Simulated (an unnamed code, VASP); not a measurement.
## Two plane-wave programs on Cr

INCAR

```
SYSTEM = Cr
ALGO     = Fast           ! electronic algorithm
EDIFF    = 1E-6           ! SCF threshold, eV
EDIFFG   = -0.01          ! ionic threshold
ENCUT    = 600            ! plane-wave cutoff, eV
GGA      = PS             ! functional
IBRION   = 2              ! ionic algorithm
ISIF     = 3              ! what is computed and relaxed
ISMEAR   = 0              ! smearing method
LASPH    = .True.         ! aspherical terms in the spheres
LCHARG   = .False.        ! write CHGCAR
LREAL    = .False.        ! projectors in reciprocal space
LWAVE    = .False.        ! write WAVECAR
NELM     = 100            ! most SCF steps
NSW      = 80             ! ionic steps
PREC     = Accurate       ! precision mode
SIGMA    = 0.1            ! smearing width, eV
```

KPOINTS

```
k-points
0
Gamma
  20 20 20
  0 0 0
```

Contents of POSCAR:

```
Cr
1.0
   -1.4077349150      1.4077349150      1.4077349150
    1.4077349150     -1.4077349150      1.4077349150
    1.4077349150      1.4077349150     -1.4077349150
Cr
1
Direct
    0.0000000000      0.0000000000      0.0000000000
```

Input for the unnamed code:

```yaml
crystal:
  lattice:
    - [-1.4077349231, 1.4077349231, 1.4077349231]
    - [1.4077349231, -1.4077349231, 1.4077349231]
    - [1.4077349231, 1.4077349231, -1.4077349231]
  atoms:
    - { symbol: Cr, position: [0.0, 0.0, 0.0] }
basis:
  ecutwfc: 420
kpoints:
  mp_grid: { grid: [20, 20, 20] }
hamiltonian:
  xc: pbesol
scf:
  occupations: { method: gaussian, width: 0.1 }
output:
  forces: true
  stress: true
  eigenvalues: true
relax:
  adjacent_minimum: "off"
  f_tol: 0.01
  max_steps: 60
  cell: { stress_tol: 0.1 }
```

Alike in both runs: task relaxation of cell and atoms; functional PBEsol; k mesh 20 × 20 × 20; occupations gaussian, width 0.1 eV; no spin polarisation.

|  | VASP | unnamed code |
| --- | --- | --- |
| version | VASP 6.6.1 | unnamed code |
| potentials or method | VASP PAW PBE potentials, release 64 (Cr_pv) | scalar-relativistic, plane waves, PAW |
| plane-wave cutoff (eV) | 600 | 420 |
| valence electrons in the cell | 12 | 14 |

|  | VASP | unnamed code | unnamed code less VASP |
| --- | --- | --- | --- |
| gap on the k mesh at the Fermi level, each at its own relaxed structure (eV) | none | none | - |
| relaxed volume (Å³/atom) | 11.12 | 11.15 | +0.029 |
| relaxed cell length with the largest relative difference (Å) | 2.435 | 2.437 | +0.0021 |

A gap of «none» marks a metal or a gap that the smearing closes. The two sets of potentials don't hold the same shells in valence.

Caveats: the PAW data sets were made with another functional, which shifts forces and pressure a little (VASP); the run has no spin polarisation. Spin polarisation is off, so any magnetic state and its effect on volume and gap are missing.

How long it took:

- unnamed code: 6.2 s of wall time on 1 thread of an Arm Neoverse V2, started by `dft run input.yaml --threads 1 --pin off --max-ram 2560MiB --backend cpu --events-out ev --progress --plain --runs-dir out`.

Each time is that of a single run on a shared host, so it is rough. The unnamed code's time covers its whole relaxation, of 3 steps. The unnamed code was a development build.
